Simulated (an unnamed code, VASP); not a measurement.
## AlCu: VASP beside the unnamed code

INCAR

```
ALGO = Normal
EDIFF = 1E-6
ENCUT = 520
GGA = PS
ISIF = 2
ISMEAR = 0
LASPH = True
LCHARG = False
LREAL = False
LWAVE = False
NBANDS = 14
NELM = 100
PREC = Accurate
SIGMA = 0.1
```

File KPOINTS:

```
k-points
0
Gamma
  12 12 12
```

POSCAR

```
AlCu
1.0
    2.9975090000      0.0000000000      0.0000000000
    0.0000000000      2.9975090000      0.0000000000
    0.0000000000      0.0000000000      2.9975090000
Al Cu
1 1
Direct
    0.0378280766      0.0264286112      0.0193594081
    0.5000000000      0.5000000000      0.5000000000
```

Input for the unnamed code:

```yaml
crystal:
  lattice:
    - [2.997509, 0.0, 0.0]
    - [0.0, 2.997509, 0.0]
    - [0.0, 0.0, 2.997509]
  atoms:
    - { symbol: Al, position: [0.0378280766, 0.0264286112, 0.0193594081] }
    - { symbol: Cu, position: [0.5, 0.5, 0.5] }
basis:
  ecutwfc: 420
kpoints:
  mp_grid: { grid: [12, 12, 12] }
hamiltonian:
  xc: pbesol
scf:
  occupations: { method: gaussian, width: 0.1 }
output:
  forces: true
  stress: true
  eigenvalues: true
  populations: true
```

Change from the starting cell: one atom moved.

Alike in both runs: task single point; functional PBEsol; k mesh 12 × 12 × 12; occupations gaussian, width 0.1 eV; no spin polarisation.

|  | VASP | unnamed code |
| --- | --- | --- |
| version | VASP 6.6.1 | unnamed code |
| potentials or method | VASP PAW PBE potentials, release 64 (Al, Cu) | scalar-relativistic, plane waves, PAW |
| plane-wave cutoff (eV) | 520 | 420 |
| valence electrons in the cell | 14 | 22 |

```tsv
	VASP	unnamed code	unnamed code less VASP
gap on the k mesh at the Fermi level (eV)	none	none	-
pressure (GPa)	-3.1	-3.9	-0.81
largest component of the traceless stress (GPa)	1.02	1.03	+0.003
rms of the force components (eV/Å)	0.340	0.337	-0.0024
```

Atom by atom the forces differ by 0.002 eV/Å (rms over components). A gap of «none» marks a metal or a gap that the smearing closes. With one functional, cell and mesh, what is left measures potentials, basis and numerics. The two sets of potentials don't hold the same shells in valence.

Caveats: the PAW data sets were made with another functional, which shifts forces and pressure a little (VASP).

Cost of the runs:

|  | VASP | unnamed code |
| --- | --- | --- |
| wall time | not given | 67 s |
| run on | 1 core | 1 thread |
| processor | AMD EPYC 9R45 (Zen 5) | not recorded |
| launch command | `mpirun -np 1 vasp_std > vasp.out` | `dft run input.yaml --threads 1 --pin off --max-ram 1331MiB --backend cpu --events-out ev --progress --plain --runs-dir out` |

Each time is that of a single run on a host shared with other jobs, which can slow it. A time includes anything else that the run computed. The unnamed code was a development build.
